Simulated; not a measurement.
# MgSi (C2/m): a series of runs

The runs below take MgSi through band structure, with PBEsol.

Program: an electronic-structure code. These are calculated values, not measurements. Logs are shortened: lines on timing, memory, paths and dates and some standing lists are left out, and cuts for length are marked.

## 1. The cell of the first run

The structure is monoclinic, space group C2/m (No. 12). The conventional cell has a = 10.661 Å, b = 2.966 Å, c = 4.776 Å, α = 90.00°, β = 110.25°, γ = 90.00°. Around Si (site symmetry m) lie 2 Si at 2.58 Å and 5 Mg at 2.82 to 2.92 Å. Mg (site symmetry m) is surrounded by 7 Si at 2.82 to 2.99 Å and 3 Mg at 2.97 to 3.07 Å.

The cell comes from a database or a generator and needn't be the stable form of this composition.

## 2. Band structure, PBEsol (strain_z = 0)

input.yaml

```yaml
crystal:
  lattice:
    - [5.330401, -1.48281, 0.0]
    - [5.330401, 1.48281, 0.0]
    - [-1.652705, 0.0, 4.480628]
  atoms:
    - { symbol: Si, position: [0.347517, 0.347517, 0.158369] }
    - { symbol: Si, position: [0.652483, 0.652483, 0.841631] }
    - { symbol: Mg, position: [0.105793, 0.105793, 0.314048] }
    - { symbol: Mg, position: [0.894207, 0.894207, 0.685952] }
kpoints:
  mp_grid: { grid: [9, 9, 6] }
  band_path:
    path: [[0.0, 0.5, 0.0], [0.0, 0.0, 0.0], [0.0, 0.0, -0.5]]
    npoints: 12
scf:
  occupations: { method: fermi_dirac, width: 0.05 }
hamiltonian:
  xc: pbesol
  pseudopotentials: { kind: all_electron, lapw: { basis_error: 0.002 } }
output:
  forces: true
  stress: true
  eigenvalues: true
```

Potentials or basis: all-electron LAPW, scalar-relativistic.

On the command line:

```console
$ dft run input.yaml --threads 2 --pin off --max-ram 8192MiB --backend cpu --events-out ev --progress --plain --runs-dir out
```

Standard output:

```text
Warning: RAYON_NUM_THREADS=2 ignored (pool sized by the plan → 2); use --threads N
LAPW: plane waves up to 6.211 Å⁻¹, error target 2.0e-3 eV per atom; small_component_spin mean_spin; Mg in spheres of 1.376 Å, 10 of its electrons in bands, Dirac shells []; Si in spheres of 1.288 Å, 12 of its electrons in bands, Dirac shells [] (how accurate: hamiltonian.pseudopotentials.lapw.basis_error, Limitations)
Engine: dft, aarch64-unknown-linux-gnu
Pseudopotentials: kind: all_electron
Pseudopotential: Si, LAPW, valence charge 12, lapw/all_electron/scalar/gaussian/Si, Koelling and Harmon's equation, gaussian nucleus
Pseudopotential: Mg, LAPW, valence charge 10, lapw/all_electron/scalar/gaussian/Mg, Koelling and Harmon's equation, gaussian nucleus
Functional definition: PBEsol
  exchange = pbesol_x
  correlation = pbesol_c
Crystal: 4 atoms, lattice volume = 70.830 Å³
Basis set: ecut = 146.95346995914787 eV, 283 PW (Γ), FFT grids on a1−a2, a2, a3, exchange–correlation at level 2
Bands: 27, of which v1, the nominal top of the filled ones, is band 22 counted from 1 (21 counted from 0)
Symmetry: 4 space group operations
Space group: C2/m (ITA 12), of the structure as read, at distance tolerance 4.1e-5 Å
k-points: 140 of 486
Non-local potential: Si, projectors of the file, none
Non-local potential: Mg, projectors of the file, none
Initial density: superposition of atomic densities (chi_scale 0.1, normalization cell, long waves kept (reshape's long-wave potential 0.01 eV rms))
Initial wavefunctions: plane waves of lowest kinetic energy (no species holds an atomic orbital)
Functional: x = pbesol(κ = 0.804, μ = 0.12345679012345678), c = pbesol(β = 0.046)
iter 1 solved again at ethr=2.09e-3 eV; its pass at ethr=1.00e-1 eV (dr2=9.19e-1 eV) is discarded
SCF iter   1: F=—  HF=-26635.432750 eV  |F-HF|=—  |Δ(HF+E_count)|=         —  Δρ=2.19e-2  dr2=9.21e-1  ethr=2.09e-3  ⟨swp⟩=2.0  Hψ=26540  notcnv=0
preconditioner: auto → Kerker (q_TF=auto, 2.520 Å⁻¹)  [metal: Δε(μ)=0.014 eV  Ē_g=7.622 eV  σ=0.050 eV  W_gap=0.07  n_scr=20 (ndim 8)  ℏωp=15.3 eV  f_vac=0.000  D(μ)=1.24/eV (n_scr^D=6)]
SCF iter   2: F=—  HF=-26635.256887 eV  |F-HF|=—  |Δ(HF+E_count)|=   1.76e-1  Δρ=1.51e-2  dr2=4.68e-1  ethr=2.09e-3  ⟨swp⟩=2.0  Hψ=10920  notcnv=0
iter 3 solved again at ethr=9.22e-5 eV; its pass at ethr=1.06e-3 eV (dr2=4.06e-2 eV) is discarded
SCF iter   3: F=—  HF=-26635.121816 eV  |F-HF|=—  |Δ(HF+E_count)|=   1.35e-1  Δρ=4.28e-3  dr2=4.02e-2  ethr=9.22e-5  ⟨swp⟩=2.0  Hψ=19001  notcnv=0
SCF iter   4: F=—  HF=-26635.113802 eV  |F-HF|=—  |Δ(HF+E_count)|=   8.01e-3  Δρ=8.26e-4  dr2=7.84e-4  ethr=9.13e-5  ⟨swp⟩=2.7  Hψ=11055  notcnv=0
SCF iter   5: F=—  HF=-26635.111864 eV  |F-HF|=—  |Δ(HF+E_count)|=   1.94e-3  Δρ=4.28e-4  dr2=1.73e-4  ethr=1.78e-6  ⟨swp⟩=2.5  Hψ=10360  notcnv=0
SCF iter   6: F=—  HF=-26635.111858 eV  |F-HF|=—  |Δ(HF+E_count)|=   5.75e-6  Δρ=1.51e-4  dr2=2.04e-5  ethr=3.93e-7  ⟨swp⟩=2.0  Hψ=10249  notcnv=0
SCF iter   7: F=—  HF=-26635.111858 eV  |F-HF|=—  |Δ(HF+E_count)|=   5.92e-7  Δρ=2.15e-5  dr2=3.79e-7  ethr=4.64e-8  ⟨swp⟩=2.0  Hψ=10249  notcnv=0
SCF iter   8: F=—  HF=-26635.111857 eV  |F-HF|=—  |Δ(HF+E_count)|=   3.18e-7  Δρ=1.13e-5  dr2=1.16e-7  ethr=8.60e-10  ⟨swp⟩=2.2  Hψ=10280  notcnv=0
SCF iter   9: F=-26635.111857 eV  HF=-26635.111857 eV  |F-HF|=1.55e-9  |Δ(HF+E_count)|=   9.70e-9  Δρ=1.96e-6  dr2=3.99e-9  ethr=2.64e-10  ⟨swp⟩=2.1  Hψ=10257  notcnv=0
SCF 1 converged in 9 iterations: F = -26635.111857 eV  dr2 = 3.99e-9
NSCF: frozen V_eff on 25 k-points
SCF converged after 9 iterations
Free energy (F): -26635.111857 eV
Harris-Foulkes:  -26635.111857 eV  (|F-HF|=1.55e-9)
Internal energy: -26635.099372 eV  (E = F + TS)
E sigma→0 (E₀):  -26635.105614 eV
Entropy (-TS):   -0.012486 eV (-3.121 meV/atom)
Fermi energy:    8.478154 eV
--- Per-component energies (eV) ---
  E_band       = -2111.748434
  E_kinetic    = 26685.938928
  E_xc         = -1978.298903
  E_electrostatic = -51342.739397  (all electrons and nuclei)
  E_smearing   = -0.012486  (= −TS)
  E_closure    = 0.000000  (closes the sum)
  E_atoms      = -26620.284126  (free atoms, spherical and without spin; not in F)
  Σ components = -26635.111857   (vs F -26635.111857, Δ=0.00e0)
  Basis errors (estimates in eV, not in F): energy 7.9e-4 per atom: plane waves 7.0e-4 (3.7e-4 summed), levels above the bands 4.2e-37, relativity 2.7e-9, radial functions 8.8e-5, core shells 6.1e-11; eigenvalues (radial functions only) 7.3e-6; not estimated: angular momenta, meshes, grids; target (lapw.basis_error) 2.0e-3; muffin-tin radii Mg 1.376 Å, Si 1.288 Å
--- Forces (eV/Å), atoms counted from 1 ---
  atom   1  Si    -0.12469042     0.00000000    -0.12550947
  atom   2  Si     0.12469042    -0.00000000     0.12550947
  atom   3  Mg     0.02474272     0.00000000    -0.00605491
  atom   4  Mg    -0.02474272    -0.00000000     0.00605491
  max |Σ_I F_I| component: 0.00e0 eV/Å
--- Stress (GPa, compression-positive) ---
       -3.192357       0.000000      -0.661158
        0.000000       2.196805       0.000000
       -0.661158       0.000000      -1.901110
  P = ⅓ Tr σ = -0.9656 GPa (-9.656 kbar)
--- Band table (eV; the first three rows and the last of 140) ---
  k-point 0: bands = ["-125.3612", "-125.3602", "-81.6731", "-81.6704", "-81.6483", "-81.6424", "-81.6166", "-81.6162", "-67.1855", "-67.1838", "-34.1451", "-34.1303", "-34.1277", "-34.1233", "-34.1232", "-34.1228", "-2.9227", "1.9013", "3.4372", "5.2570", "5.6997", "7.7080", "8.0632", "12.1429", "14.2828", "14.3598", "14.8991"]
  k-point 1: bands = ["-125.3612", "-125.3602", "-81.6731", "-81.6704", "-81.6482", "-81.6424", "-81.6166", "-81.6162", "-67.1854", "-67.1839", "-34.1441", "-34.1316", "-34.1269", "-34.1237", "-34.1234", "-34.1227", "-2.7866", "1.4059", "3.8507", "4.4071", "5.6675", "8.3990", "9.4176", "12.1229", "12.1380", "14.5144", "14.9826"]
  k-point 2: bands = ["-125.3612", "-125.3602", "-81.6731", "-81.6704", "-81.6483", "-81.6424", "-81.6166", "-81.6162", "-67.1851", "-67.1842", "-34.1413", "-34.1342", "-34.1259", "-34.1247", "-34.1241", "-34.1223", "-2.4465", "0.5822", "3.5584", "4.3237", "5.8434", "9.5472", "10.6807", "11.9105", "12.1324", "14.8755", "15.0349"]
  k-point 139: bands = ["-125.3612", "-125.3603", "-81.6732", "-81.6707", "-81.6480", "-81.6425", "-81.6166", "-81.6162", "-67.1849", "-67.1838", "-34.1446", "-34.1324", "-34.1280", "-34.1274", "-34.1246", "-34.1229", "-1.9863", "1.2497", "2.1172", "3.3109", "8.6276", "10.0816", "10.4688", "12.4609", "12.5195", "12.8141", "14.7188"]
```

Run time: 19 s. Hardware: 2 threads of Arm Neoverse V1, shared host; peak memory 0.47 GiB.

Results:

```
Free energy             : -26635.1119 eV
Pressure                : -1.0 GPa
Largest force           : 0.177 eV/Å
Band gap along the path : none (metal or under the smearing width)
```

Forces on the atoms (eV/Å):
```
Si  -0.125  0.000 -0.126
Si   0.125  0.000  0.126
Mg   0.025  0.000 -0.006
Mg  -0.025  0.000  0.006
```

Levels at the corners of the path, in eV from the Fermi level:
```csv
point,band 19,band 20,band 21,band 22,band 23,band 24,band 25,band 26
X,-3.96,-3.62,-0.74,-0.05,0.67,0.75,1.04,2.11
Γ,-5.04,-3.22,-2.78,-0.77,-0.41,3.66,5.80,5.88
Y,-5.10,-4.31,-1.83,-0.08,3.65,4.42,4.73,6.12
```

## 3. Band structure, PBEsol, 17.00 Å³/atom (strain_z = -0.04)

Changes to input.yaml since step 2:

```diff
@@ -4,3 +4,3 @@
     - [5.330401, 1.48281, 0.0]
-    - [-1.652705, 0.0, 4.480628]
+    - [-1.652705, 0.0, 4.30140288]
   atoms:
```

Potentials or basis: all-electron LAPW, scalar-relativistic.

On the command line:

```console
$ dft run input.yaml --threads 2 --pin off --max-ram 8192MiB --backend cpu --events-out ev --progress --plain --runs-dir out
```

It took 20 s on 2 threads of Arm Neoverse V1, shared host; peak memory 0.47 GiB.

It converged, with:

```
Free energy             : -26635.0980 eV
Pressure                : 2.1 GPa
Largest force           : 0.108 eV/Å
Band gap along the path : none (metal or under the smearing width)
```

## 4. Band structure, PBEsol, 17.35 Å³/atom (strain_z = -0.02)

Changes to input.yaml since step 3:

```diff
@@ -4,3 +4,3 @@
     - [5.330401, 1.48281, 0.0]
-    - [-1.652705, 0.0, 4.30140288]
+    - [-1.652705, 0.0, 4.39101544]
   atoms:
```

On the command line:

```console
$ dft run input.yaml --threads 2 --pin off --max-ram 8192MiB --backend cpu --events-out ev --progress --plain --runs-dir out
```

It took 20 s on 2 threads of Arm Neoverse V1, shared host; peak memory 0.47 GiB.

The run converged. Its results:

```yaml
Free_energy: -26635.1173 eV
Pressure: 0.5 GPa
Largest_force: 0.129 eV/Å
Band_gap_along_the_path: none (metal or under the smearing width)
```
